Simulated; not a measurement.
# Ideal shear of a crystal plane in Al₃BC

Level of theory: DFT PBE, scalar-relativistic, plane waves, PAW. Cutoff 420 eV, Γ-centred 11×11×3 k-points, Gaussian smearing of 0.05 eV. No spin polarisation. Energies are free energies at this smearing, counted from the undisturbed cell; pressure is positive in compression.

The undisturbed cell (relaxed at this level; it needn't be the usual structure):

```yaml
crystal:
  lattice:
    - [-3.50064, 0.00000, 0.00000]
    - [-1.75032, -3.03165, 0.00000]
    - [0.00000, 0.00000, 11.56313]
  atoms:
    - { symbol: Al, position: [0.66667, 0.66667, 0.46217] }
    - { symbol: Al, position: [0.33333, 0.33333, 0.61353] }
    - { symbol: Al, position: [0.33333, 0.33333, 0.96217] }
    - { symbol: Al, position: [0.66667, 0.66667, 0.11353] }
    - { symbol: Al, position: [0.00000, 0.00000, 0.28785] }
    - { symbol: Al, position: [0.00000, 0.00000, 0.78785] }
    - { symbol: B, position: [0.00000, 0.00000, 0.53785] }
    - { symbol: B, position: [0.00000, 0.00000, 0.03785] }
    - { symbol: C, position: [0.33333, 0.33333, 0.78785] }
    - { symbol: C, position: [0.66667, 0.66667, 0.28785] }
```

The cut lies on the cell's a–b face, a (0 0 1) plane (indices in the standard cell, whose axes needn't be the Cartesian ones shown) of area 10.61 Å², between layers 0.88 Å apart. Vector c is tilted by f times 1·a + 0·b (length 3.501 Å) with the atoms' Cartesian places fixed: one unrelaxed fault a cell. The traction is dγ/du, the slope of γ against the slip u in Å. Some rows repeat others by symmetry and weren't run.

```
     f  γ (mJ/m²) traction (GPa)
0.0000          0             0.0
0.1000        784            46.5
0.2000       3436           107.5
0.3000       8293           164.4
0.4000      14012           141.7
0.5000      16743             0.0
0.6000      14012          -141.7
0.7000       8293          -164.4
0.8000       3436          -107.5
0.9000        784           -46.5
```

Read off the first barrier and the stress needed to climb it, and compare with Frenkel's sinusoid.

The first sampled maximum lies at f = 0.500, a slip of 1.75 Å, with γ ≈ 16743 mJ/m², which stands in for the unstable fault energy γ_us, and the steepest sampled slope before it is 164.4 GPa. A sinusoid γ = γ_us sin²(πu/λ) with its maximum there has λ = 3.50 Å and a largest slope πγ_us/λ = 150.3 GPa (1 mJ/m² per Å = 0.01 GPa). The stand-in is too high: the stress and forces give a traction of 343.3 GPa across the line at this point, so it is no saddle, and slip that bends off the line crosses lower.

Is there a metastable fault on this line?

Apart from points where γ returns to about zero, no local minimum shows among the samples, so at this sampling the line offers no fault for a dislocation to split on; a fault can still lie off the line.

The cut is rigid; relaxing the faces lowers these energies and usually the stresses.

The gap closes along the scan, which can put kinks into the curve.

Cost: 6 runs of about 3.2 core-minutes in all, on Intel Xeon (Skylake/Cascade Lake) (shared hosts).